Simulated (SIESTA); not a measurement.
The system is SnAu5.

```
CELL_PARAMETERS angstrom
2.54600 1.46993 4.77767
-2.54600 1.46993 4.77767
0.00000 -2.93987 4.77767
ATOMIC_POSITIONS crystal
Au 0.17365 0.82635 0.50000
Au 0.82635 0.50000 0.17365
Au 0.50000 0.17365 0.82635
Au 0.33070 0.33070 0.33070
Au 0.66930 0.66930 0.66930
Sn 0.00000 0.00000 0.00000
```

```yaml
Program: SIESTA 5.4.2
Task: single point
Functional: PBEsol
Potentials_or_basis: PseudoDojo 0.4 standard (PBEsol files)
Basis: DZP (energy shift 0.003 Ry; two zetas on semicore shells)
Grid_cutoff: 800 Ry
Energy_shift: 0.003 Ry
k_mesh: 6 × 6 × 6
Occupations: fermi-dirac, width 0.05 eV
Spin: no spin polarisation
```

On this cell: pressure 1.2 GPa; largest force 0.046 eV/Å; band gap on the k mesh none (metal or under the smearing width).

The same run follows on a disturbed copy (atoms moved at random, drawn with an rms of 0.05 Å):

```
Au Sn
1.0
     2.54600    1.46993    4.77767
    -2.54600    1.46993    4.77767
     0.00000   -2.93987    4.77767
Au Sn
5 1
Direct
  0.17867 0.83271 0.49117
  0.81375 0.50360 0.17394
  0.48390 0.18284 0.82827
  0.31699 0.33912 0.32997
  0.66352 0.68094 0.67160
  0.00575 0.00695 0.99241
```

Q: What does the disturbed cell give?

A: The energy (extrapolated to zero smearing) moves by +7.6 meV/atom; pressure 1.7 GPa; largest force 0.562 eV/Å; band gap on the k mesh none (metal or under the smearing width).

Forces on the atoms (eV/Å):
```
Au  -0.234 -0.302  0.010
Au   0.064  0.088  0.308
Au   0.207  0.224  0.379
Au   0.040  0.137 -0.056
Au   0.157  0.143 -0.220
Sn  -0.234 -0.289 -0.421
```

Stress tensor (GPa, compression positive):
```
2.08 0.29 0.08
0.29 2.13 0.06
0.08 0.06 0.93
```

Caveats: short orbitals over semicore shells can move pressures by several GPa; the basis of atomic orbitals isn't converged, which shifts pressures, moduli and gaps.

Cost: of two timed runs behind this (PBEsol single point; inputs of 6 atoms), the shorter took 3.1 min of wall time and the longer 3.3 min, on one thread of Arm Neoverse V1. Launch command: `siesta < SnAu5.fdf > SnAu5.out 2>&1`. The hosts were shared with other jobs, which can slow a run.
